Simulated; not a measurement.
**GaP: stiffness from a series of strains**

```yaml
crystal:
  lattice:
    - [0.00000, 2.72525, 2.72525]
    - [2.72525, 0.00000, 2.72525]
    - [2.72525, 2.72525, 0.00000]
  atoms:
    - { symbol: Ga, position: [0.00000, 0.00000, 0.00000] }
    - { symbol: P, position: [0.75000, 0.75000, 0.75000] }
```

Atoms are numbered in the order listed.

The conventional cell has a = 5.451 Å, b = 5.451 Å, c = 5.451 Å, α = 90.00°, β = 90.00°, γ = 90.00°. Ga (atom 1) is surrounded by 4 P at 2.36 Å. P (atom 2) is surrounded by 4 Ga at 2.36 Å.

The cell is COD entry 9008846, as deposited and not checked against the literature; nothing was relaxed.

The calculation used DFT, PBEsol, all-electron LAPW, scalar-relativistic.

Settings: a Γ-centred 12×12×12 k mesh, Fermi–Dirac smearing of 0.08 eV, basis error target 0.5 meV/atom, no spin polarisation.

The strain is applied along the Cartesian axes of the cell as listed (the other components stay zero). Fractional coordinates are held (clamped ions).

σ is the change of stress from the unstrained cell, whose pressure is -0.57 GPa (positive in compression); in σ tension is positive, so slopes are stress–strain coefficients at that pressure.

Only quantities that a quadratic follows smoothly over the whole series are listed; rougher ones are left out.

| εzz | σzz (GPa) | σxx (GPa) |
| --- | --- | --- |
| -0.0200 | -2.70 | -1.25 |
| 0.0000 | 0.00 | 0.00 |
| 0.0100 | 1.30 | 0.55 |
| 0.0200 | 2.58 | 1.06 |

Task: Fit the series and read off the stiffness at zero strain.

Result: Least-squares fits y = p0 + p1 x + p2 x² to the rows give σzz (GPa): p1 = 132, p2 = -150; σxx (GPa): p1 = 57.7, p2 = -230. So C11 = 132 GPa and C12 = 58 GPa, which gives B = (C11 + 2 C12)/3 = 83 GPa.

Task: One run, at εzz = -0.0100, is withheld. Predict its row.

Result: The fits give -1.34, -0.60; the run gave -1.33, -0.60.

Run times: 5 timed runs behind this (inputs of 2 atoms) took 40 to 73 s of wall time each (median 72 s), on one thread of Arm Neoverse V1 or Arm Neoverse V2. Launch command: `dft run input.yaml --threads 1 --pin off --max-ram 3072MiB --backend cpu --events-out ev --progress --plain --runs-dir out`. The hosts were shared, so the times are rough. The program was a development build.
